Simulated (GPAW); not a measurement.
# YGa2 (P6/mmm) in GPAW: convergence with smearing function

Aim: find how far smearing function must go before the results for YGa2 settle, at RPBE. This setting moves, with any that are tied to it; all else stays.

Program: GPAW 26.7.0. These are calculated values, not measurements. Logs are shortened: lines on timing, memory, paths and dates and some standing lists are left out, and cuts for length are marked. The log counts tension as positive stress, the text compression.

## 1. Starting point

The structure is hexagonal, space group P6/mmm (No. 191). The conventional cell has a = 4.217 Å, b = 4.217 Å, c = 4.111 Å, α = 90.00°, β = 90.00°, γ = 120.00°. Around Y (site symmetry 6/mmm) lie 12 Ga at 3.19 Å. Ga (site symmetry -6m2) has 3 Ga at 2.43 Å as nearest neighbours.

## 2. With smearing function fermi-dirac

run.py reads:

```python
from ase.dft.bandgap import bandgap
from ase.io import read, write
from ase.units import GPa
from gpaw import GPAW, PW

atoms = read('POSCAR')

calc = GPAW(mode=PW(600),
            xc='RPBE',
            kpts={'size': (6, 6, 5), 'gamma': True},
            occupations={'name': 'fermi-dirac', 'width': 0.1},
            nbands=20,
            convergence={'density': 1e-05, 'energy': 1e-05},
            maxiter=100,
            txt='gpaw.txt')
atoms.calc = calc
energy = atoms.get_potential_energy()
forces = atoms.get_forces()
stress = atoms.get_stress()
calc.write('gs.gpw')
write('result.traj', atoms)
print(f'Energy: {energy:.6f} eV')
print('Forces (eV/A):')
print(forces.round(4))
print('Stress (GPa):', (stress / GPa).round(3))
print('Fermi level:', round(calc.get_fermi_level(), 4), 'eV')
print(f'Gap: {bandgap(calc)[0]:.4f} eV, direct: {bandgap(calc, direct=True)[0]:.4f} eV')
```

POSCAR reads:

```
YGa2
1.0
    4.2170000000      0.0000000000      0.0000000000
   -2.1085000000      3.6520291278      0.0000000000
    0.0000000000      0.0000000000      4.1110000000
Y Ga
1 2
Direct
    0.0000000000      0.0000000000      0.0000000000
    0.6666666667      0.3333333333      0.5000000000
    0.3333333333      0.6666666667      0.5000000000
```

Potentials or basis: the program's PAW data sets (release 1.2.1) made for this functional, pw.

Command:

```
$ OMP_NUM_THREADS=1 python run.py
```

gpaw.txt:

```text
__  _  _
 | _ |_)|_||  |
 |__||  | ||/\| - 26.7.0

Input parameters:
  mode=PW(ecut=600.0),
  convergence={'density': 1e-05, 'energy': 1e-05},
  kpts=MonkhorstPack(size=(6, 6, 5), gamma=True),
  maxiter=100,
  nbands=20,
  occupations=Occupations(name='fermi-dirac', width=0.1),
  xc=XC(name='RPBE')

Diagonalizing LCAO Hamiltonian
Converting LCAO to pw mode

         Ga  Ga

       Y

Atoms  # Å, Bohr magnetons
|   | symbol |         x |        y |        z |    initial magnetic moments |
|---|--------|-----------|----------|----------|-----------------------------|
| 0 |      Y |  0.000000 | 0.000000 | 0.000000 | ( 0.0000,  0.0000,  0.0000) |
| 1 |     Ga |  2.108500 | 1.217343 | 2.055500 | ( 0.0000,  0.0000,  0.0000) |
| 2 |     Ga | -0.000000 | 2.434686 | 2.055500 | ( 0.0000,  0.0000,  0.0000) |

Unit cell  # Å
| periodic |         x |        y |        z |  lengths |     angles |
|----------|-----------|----------|----------|----------|------------|
|      yes |  4.217000 | 0.000000 | 0.000000 | 4.217000 |  90.000000 |
|      yes | -2.108500 | 3.652029 | 0.000000 | 4.217000 |  90.000000 |
|      yes |  0.000000 | 0.000000 | 4.111000 | 4.111000 | 120.000000 |

Number of symmetries: 24
Symmetry operations  # r_c * U_cc + t_c -> r_c
|    | kind |            matrix            |
|----|------|------------------------------|
|  0 |  σ   |  1, 1, 0,  0,-1, 0,  0, 0, 1 |
|  1 |  C2  |  1, 1, 0,  0,-1, 0,  0, 0,-1 |
|  2 |  C6  |  1, 1, 0, -1, 0, 0,  0, 0, 1 |
|  3 |  S6  |  1, 1, 0, -1, 0, 0,  0, 0,-1 |
|  4 |  E   |  1, 0, 0,  0, 1, 0,  0, 0, 1 |
|  5 |  σ   |  1, 0, 0,  0, 1, 0,  0, 0,-1 |
|  6 |  σ   |  1, 0, 0, -1,-1, 0,  0, 0, 1 |
|  7 |  C2  |  1, 0, 0, -1,-1, 0,  0, 0,-1 |
|  8 |  σ   |  0, 1, 0,  1, 0, 0,  0, 0, 1 |
|  9 |  C2  |  0, 1, 0,  1, 0, 0,  0, 0,-1 |
| 10 |  C3  |  0, 1, 0, -1,-1, 0,  0, 0, 1 |
| 11 |  S3  |  0, 1, 0, -1,-1, 0,  0, 0,-1 |
| 12 |  C6  |  0,-1, 0,  1, 1, 0,  0, 0, 1 |
| 13 |  S6  |  0,-1, 0,  1, 1, 0,  0, 0,-1 |
| 14 |  σ   |  0,-1, 0, -1, 0, 0,  0, 0, 1 |
| 15 |  C2  |  0,-1, 0, -1, 0, 0,  0, 0,-1 |
| 16 |  σ   | -1, 0, 0,  1, 1, 0,  0, 0, 1 |
| 17 |  C2  | -1, 0, 0,  1, 1, 0,  0, 0,-1 |
| 18 |  C2  | -1, 0, 0,  0,-1, 0,  0, 0, 1 |
| 19 |  i   | -1, 0, 0,  0,-1, 0,  0, 0,-1 |
| 20 |  C3  | -1,-1, 0,  1, 0, 0,  0, 0, 1 |
| 21 |  S3  | -1,-1, 0,  1, 0, 0,  0, 0,-1 |
| 22 |  σ   | -1,-1, 0,  0, 1, 0,  0, 0, 1 |
| 23 |  C2  | -1,-1, 0,  0, 1, 0,  0, 0,-1 |

BZ-sampling:
  Number of BZ points: 180
  Number of IBZ points: 21

  Monkhorst-Pack size: [6, 6, 5]
  Monkhorst-Pack shift: [0.08333333333333333, 0.08333333333333333, 0.0]

K-points  # in reciprocal-cell coordinates
|     |                                coordinates |     weight |
|-----|--------------------------------------------|------------|
|   0 | (  0.00000000,   0.00000000,   0.00000000) | 0.00555556 |
|   1 | (  0.00000000,   0.00000000,   0.20000000) | 0.01111111 |
|   2 | (  0.00000000,   0.00000000,   0.40000000) | 0.01111111 |
|   3 | (  0.16666667,   0.00000000,   0.00000000) | 0.03333333 |
|   4 | (  0.16666667,   0.00000000,   0.20000000) | 0.06666667 |
|   5 | (  0.16666667,   0.00000000,   0.40000000) | 0.06666667 |
|   6 | (  0.33333333,  -0.16666667,   0.00000000) | 0.03333333 |
|   7 | (  0.33333333,  -0.16666667,   0.20000000) | 0.06666667 |
|   8 | (  0.33333333,  -0.16666667,   0.40000000) | 0.06666667 |
|   9 | (  0.33333333,   0.00000000,   0.00000000) | 0.03333333 |
| ... |                                            |            |
|  20 | (  0.50000000,   0.50000000,   0.40000000) | 0.03333333 |

Plane wave coefficients: 2141
Cutoff: 600.0 eV

Spin-components: 1 (collinear spins)
Bands:           20
Projectors:      16
Spin-degeneracy: 2
Datatype:        complex128

Parallelization:
  kpt:    1
  domain: 1
  band:   1

Density:
  Valence electrons: 17.0
  Components: 1
  Grid points: [24 24 24]
  Charge: 0.0  # |e|

Potential:
  Grid points: [24 24 24]

species:
  Y:
    name:    Yttrium
    Z:       39.0
    valence: 11
    core:    28
    charge:  0.0  # [|e|]
    compensation charges:
      type: gauss
      rc: 0.40  # [Å]
      lmax: 2
    cutoffs:
      filter: 2.39  # [Å]
      core: 1.70  # [Å]
    projectors
    | kind |    occ | energy [eV] | rcut [Å] |
    |------|--------|-------------|----------|
    |   4s |  2.000 |     -47.999 |    1.328 |
    |   5s |  2.000 |      -4.056 |    1.328 |
    |   4p |  6.000 |     -27.950 |    1.318 |
    |   5p |  0.000 |      -1.450 |    1.318 |
    |   4d |  1.000 |      -2.487 |    1.286 |
    |    d |        |      24.724 |    1.286 |

    Using partial waves for Y as LCAO basis

  Ga:
    name:    Gallium
    Z:       31.0
    valence: 3
    core:    28
    charge:  0.0  # [|e|]
    compensation charges:
      type: gauss
      rc: 0.37  # [Å]
      lmax: 2
    cutoffs:
      filter: 2.06  # [Å]
      core: 4.17  # [Å]
    projectors
    | kind |    occ | energy [eV] | rcut [Å] |
    |------|--------|-------------|----------|
    |   4s |  2.000 |      -8.878 |    1.164 |
    |   4p |  1.000 |      -2.543 |    1.164 |
    |    s |        |      18.334 |    1.164 |
    |    p |        |      24.668 |    1.164 |
    |    d |        |       0.000 |    1.164 |

    Using partial waves for Ga as LCAO basis

Reference energy: -197879.703223  # eV

eigensolver:
  PPCG
  Converge bands: occupied
  niter=2

density mixing:
  MSR1-Mixer
  Pratt-step length: 0.05
  Maximum mixing coefficient: 0.75
  Old densities: 10
  SVD Regularization: 0.005
  Good broyden scale: 1.0
  Trust region scale: 1.0
  Backstep threshold: 4.0
  History deletion threshold: 6.0
  Fourier metric: weight=20.0, sigma=0.015

occupation numbers:
  Fermi-Dirac:
    width: 0.1000  # eV

poisson solver:
  ecut: 4800.0  # eV

xc functional:
  name: RPBE with 2 nearest neighbor stencil

convergence criteria:
- Maximum integral of absolute [dens]ity change: 1e-05 electrons / valence electron
- Maximum [total energy] change in last 3 cyles: 1e-05 eV / valence electron
- Maximum integral of absolute [eigenst]ate change: 4e-08 eV^2 / valence electron
maximum number of iterations: 100

SCF iterations
|iter     | |      energy | eigst |  dens |
|---------|-|-------------|-------|-------|
|iter:   1| |  -11.426598 | -0.38 |       |
|iter:   2| |  -11.403355 | -2.67 | -1.14 |
|iter:   3| |  -11.335014 | -1.93 | -1.17 |
|iter:   4| |  -11.341487 | -3.38 | -1.74 |
|iter:   5| |  -11.342153 | -3.90 | -2.20 |
|iter:   6| |  -11.342166 | -5.42 | -3.07 |
|iter:   7| |  -11.342167c| -6.68 | -3.66 |
|iter:   8| |  -11.342168c| -8.13c| -4.32 |
|iter:   9| |  -11.342168c| -8.64c| -5.17c|

Converged in 9 steps
Energy contributions relative to reference atoms: (reference = -197879.703223)

Energy contributions:
  Kinetic:          30.606666
  Coulomb:         -24.472462
  Zero:             -0.169204
  External:          0.000000
  Xc:              -17.282525
  Entropy:          -0.049285
  Spinorbit:         0.000000
  ----------------------------
  Free energy:     -11.366810
  Extrapolated:    -11.342168

dipole moment: (-7.880667, -13.649716, -15.365152)  # |e|*Ang

Fermi level: 7.073
Eigenvalues  # (at kpt = [0.000, 0.000, 0.000])
| band index |      eig [eV] | occ [0-2] |
|------------|---------------|-----------|
|          0 |       -35.566 |     2.000 |
|          1 |       -15.590 |     2.000 |
|          2 |       -15.523 |     2.000 |
|          3 |       -15.523 |     2.000 |
|          4 |        -2.641 |     2.000 |
|          5 |         6.256 |     1.999 |
[... 9 lines left out ...]
|         15 |        12.083 |     0.000 |
|         16 |        12.083 |     0.000 |
|        ... |               |           |
|         19 |        20.054 |     0.000 |

No gap
No difference between direct/indirect transitions

Forces  # eV/Ang
|        x |        y |       z |
|----------|----------|---------|
|  0.00000 |  0.00000 | 0.00000 |  # Y    0
|  0.00000 |  0.00000 | 0.00000 |  # Ga   1
| -0.00000 | -0.00000 | 0.00000 |  # Ga   2

Stress tensor  # eV/Ang^3
|         x |         y |         z |
|-----------|-----------|-----------|
| -0.021951 |  0.000000 |  0.000000 |
| -0.000000 | -0.021951 |  0.000000 |
|  0.000000 |  0.000000 | -0.010939 |

# Writing to gs.gpw (mode='')
```

stdout:

```text
Energy: -11.342168 eV
Forces (eV/A):
[[ 0.  0.  0.]
 [ 0.  0.  0.]
 [-0. -0.  0.]]
Stress (GPa): [-3.517 -3.517 -1.753  0.     0.     0.   ]
Fermi level: 7.0733 eV
Gap: 0.0000 eV, direct: 0.0000 eV
```

Wall time 15 s (1 thread of Arm Neoverse V1, shared host); peak memory 0.16 GiB.

Results:

```yaml
Free_energy: -11.3668 eV
Pressure: 2.9 GPa
Band_gap_on_the_k_mesh: none (metal or under the smearing width)
```

## 3. With smearing function gaussian

run.py, as its differences from that of step 2:

```diff
@@ -10,3 +10,3 @@
             kpts={'size': (6, 6, 5), 'gamma': True},
-            occupations={'name': 'fermi-dirac', 'width': 0.1},
+            occupations={'name': 'methfessel-paxton', 'order': 0, 'width': 0.1},
             nbands=20,
```

POSCAR is that of step 2.

Potentials or basis: the program's PAW data sets (release 1.2.1) made for this functional, pw.

Command:

```
$ OMP_NUM_THREADS=1 python run.py
```

It took 15 s on 1 thread of Arm Neoverse V1, shared host; peak memory 0.16 GiB.

It converged, with:

```
Free energy            : -11.3429 eV
Pressure               : 2.9 GPa
Band gap on the k mesh : none (metal or under the smearing width)
```

## 4. With smearing function marzari-vanderbilt

run.py, as its differences from that of step 3:

```diff
@@ -10,3 +10,3 @@
             kpts={'size': (6, 6, 5), 'gamma': True},
-            occupations={'name': 'methfessel-paxton', 'order': 0, 'width': 0.1},
+            occupations={'name': 'marzari-vanderbilt', 'width': 0.1},
             nbands=20,
```

POSCAR is that of step 3.

Command:

```
$ OMP_NUM_THREADS=1 python run.py
```

Wall time 15 s (1 thread of Arm Neoverse V1, shared host); peak memory 0.16 GiB.

Results (log left out):

```yaml
Free_energy: -11.3377 eV
Pressure: 2.9 GPa
Band_gap_on_the_k_mesh: none (metal or under the smearing width)
```

## 5. With smearing function methfessel-paxton

run.py, as its differences from that of step 4:

```diff
@@ -10,3 +10,3 @@
             kpts={'size': (6, 6, 5), 'gamma': True},
-            occupations={'name': 'marzari-vanderbilt', 'width': 0.1},
+            occupations={'name': 'methfessel-paxton', 'width': 0.1, 'order': 1},
             nbands=20,
```

POSCAR is that of step 4.

Command:

```
$ OMP_NUM_THREADS=1 python run.py
```

It took 15 s on 1 thread of Arm Neoverse V1, shared host; peak memory 0.16 GiB.

Results (log left out):

* Free energy: -11.3367 eV
* Pressure: 2.9 GPa
* Band gap on the k mesh: none (metal or under the smearing width)

## 6. With smearing function tetrahedron-method

run.py, as its differences from that of step 5:

```diff
@@ -10,3 +10,3 @@
             kpts={'size': (6, 6, 5), 'gamma': True},
-            occupations={'name': 'methfessel-paxton', 'width': 0.1, 'order': 1},
+            occupations={'name': 'tetrahedron-method'},
             nbands=20,
```

POSCAR is that of step 5.

Potentials or basis: the program's PAW data sets (release 1.2.1) made for this functional, pw.

Command:

```
$ OMP_NUM_THREADS=1 python run.py
```

Run time: 15 s. Hardware: 1 thread of Arm Neoverse V1, shared host; peak memory 0.16 GiB.

It converged, with:

```yaml
Free_energy: -11.2206 eV
Pressure: 3.2 GPa
Band_gap_on_the_k_mesh: none (metal or under the smearing width)
```

## 7. With smearing function improved-tetrahedron-method

run.py, as its differences from that of step 6:

```diff
@@ -10,3 +10,3 @@
             kpts={'size': (6, 6, 5), 'gamma': True},
-            occupations={'name': 'tetrahedron-method'},
+            occupations={'name': 'improved-tetrahedron-method'},
             nbands=20,
```

POSCAR is that of step 6.

Command:

```
$ OMP_NUM_THREADS=1 python run.py
```

Wall time 15 s (1 thread of Arm Neoverse V1, shared host); peak memory 0.16 GiB.

Results (log left out):

| Quantity | Value |
| --- | --- |
| Free energy | -11.3489 eV |
| Pressure | 2.9 GPa |
| Band gap on the k mesh | none (metal or under the smearing width) |

## 8. Result

| smearing function | energy less the tightest run, at zero smearing (meV/atom) | pressure (GPa) | SCF cycles | CPU time (s) | peak memory (GiB) |
| --- | --- | --- | --- | --- | --- |
| fermi-dirac | 2.24 | 2.93 | 9 | 15 | 0.16 |
| gaussian | 4.07 | 2.93 | 9 | 15 | 0.16 |
| marzari-vanderbilt | 3.73 | 2.93 | 9 | 15 | 0.16 |
| methfessel-paxton | 4.58 | 2.92 | 9 | 15 | 0.16 |
| tetrahedron-method | 42.76 | 3.17 | 9 | 15 | 0.16 |
| improved-tetrahedron-method | 0.00 | 2.92 | 9 | 15 | 0.16 |

Not settled before the last step: the energy (to 1 meV/atom), the pressure (to 0.1 GPa). Narrower smearing needs a denser k mesh, so at a fixed mesh the narrowest width isn't the most accurate. The tightest run that finished is the yardstick and may itself not be fully converged.
